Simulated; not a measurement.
How much do the gradients of Li₂Ca depend on the method?

Cell: a structure deposited in the COD, ions relaxed with PBE at fixed cell.

Space group P6_3/mmc (No. 194); a = 6.2680, c = 10.2190 Å, γ = 120.00°.

```csv
site,Wyckoff,site symmetry,x,y,z
Li1,6h,mm2,0.1675,0.3350,0.2500
Li7,2a,-3m.,0.0000,0.0000,0.0000
Ca,4f,3m.,0.3333,0.6667,0.9374
```

One atom of each set is listed.

First run. Computed with an electronic-structure code: DFT, PBE, plane waves and PAW, scalar-relativistic, 420 eV cutoff, Γ-centred 6×6×4 k-points, Fermi–Dirac smearing 0.05 eV.

```csv
site,V_zz (10²¹ V/m²),η
Ca,0.20,0.00
```

Second run. The same atoms and settings, except that the functional is r2SCAN and the cutoff is 500 eV.

(1) Given the first result, estimate the second.

## Answers

(1) 

| site | V_zz | η | change of V_zz |
| --- | --- | --- | --- |
| Ca | 0.23 | 0.00 | +0.03 |

The largest change of V_zz along a kept axis is on Ca, from 0.20 to 0.23. Sites with |V_zz| of 0.02 or less aren't listed.

The run finds no gap above 0.1 eV (a metal, or nearly one), so the gradients can move by 10 % or more with the k-mesh.

Cost: of two timed runs behind this (inputs of 12 atoms), the shorter needed 54 s of wall time and the longer 2.5 min, on one thread of Arm Neoverse V1. Launch command: `dft run input.yaml --threads 1 --pin off --max-ram 2560MiB --backend cpu --events-out ev --progress --plain --runs-dir out`. The hosts were shared, and the program was a development build.
